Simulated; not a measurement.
# Two inputs for H4PbI3N

Cell: a measured structure from the Crystallography Open Database (COD) whose atoms were relaxed with PBE, the cell held.

```cif
data_H4PbI3N
_symmetry_space_group_name_H-M 'Pnma'
_symmetry_Int_Tables_number 62
_cell_length_a 10.3029
_cell_length_b 4.7411
_cell_length_c 17.2880
_cell_angle_alpha 90.000
_cell_angle_beta 90.000
_cell_angle_gamma 90.000
loop_
_atom_site_label
_atom_site_type_symbol
_atom_site_symmetry_multiplicity
_atom_site_Wyckoff_symbol
_atom_site_fract_x
_atom_site_fract_y
_atom_site_fract_z
H1 H 4 c 0.0290 0.7500 0.7182
H5 H 4 c 0.9884 0.7500 0.6236
H9 H 8 d 0.8949 0.9264 0.6907
Pb Pb 4 c 0.6602 0.7500 0.4345
I21 I 4 c 0.4574 0.2500 0.3887
I25 I 4 c 0.7696 0.7500 0.2649
I29 I 4 c 0.8472 0.2500 0.4948
N N 4 c 0.9521 0.7500 0.6798
```

One atom of each set is listed.

Reference run. The numbers come from a DFT calculation (PBE, plane waves and PAW, scalar-relativistic, 420 eV cutoff, Γ-centred 3×6×2 k-points, Fermi–Dirac smearing 0.02 eV).

Q: The input is changed as follows: `basis.ecutwfc`: not typed → 120 eV; `scf.max_iter`: not typed → 100. What happens to V_zz (10²¹ V/m²) and η?

A: 

```
site  V_zz reference  η reference  V_zz changed  η changed
  H1            3.02         0.01          4.37       0.04
  H5            2.79         0.00          4.19       0.03
  H9            2.80         0.01          4.11       0.06
  Pb            4.50         0.84          6.64       0.77
 I21           -2.83         0.40          4.11       0.74
 I25           17.45         0.61          22.8       0.40
 I29          -15.26         0.37         -21.8       0.05
   N            0.19         0.96         0.088       0.08
```

The largest change of V_zz along a kept axis is on I29, from -15.26 to -21.8. In per cent, |V_zz| changes by +45 to +50 on H, +48 on Pb, +30 to +43 on I (all sites that start above 0.5, bar those whose gradient vanishes or changes sign or whose main axis turns by over 40°). Where |V_zz| stays above 0.1 and the axes keep their order, η moves most on I29, from 0.37 to 0.05. On I21 the largest principal value lies along another axis in the second run, so the two V_zz can't be compared directly. At these positions, which the reference run relaxed to, the changed run has forces up to 5.9 eV/Å, so its atoms aren't at their own equilibrium. New warnings: cutoff below recommended. The changed input holds a cutoff far too low, so its numbers aren't properties of the crystal.

On the reference run: Spin–orbit coupling is left out, which by the program's warning shifts gradients at and beside Pb by some per cent, and by up to a factor of two. The lattice is static: at room temperature ammonium may turn and average the couplings of its hydrogen. The database positions were far from equilibrium, so the relaxed structure may not be the compound's real one.

Timing: of two timed runs behind this (inputs of 36 atoms), the shorter took 20 s of wall time and the longer 8.3 min, on 4 threads of Arm Neoverse V1. Launch command: `dft run input.yaml --threads 4 --pin off --max-ram 8192MiB --backend cpu --events-out ev --progress --plain --runs-dir out`. The hosts were shared, so the times are rough. The program was a development build.
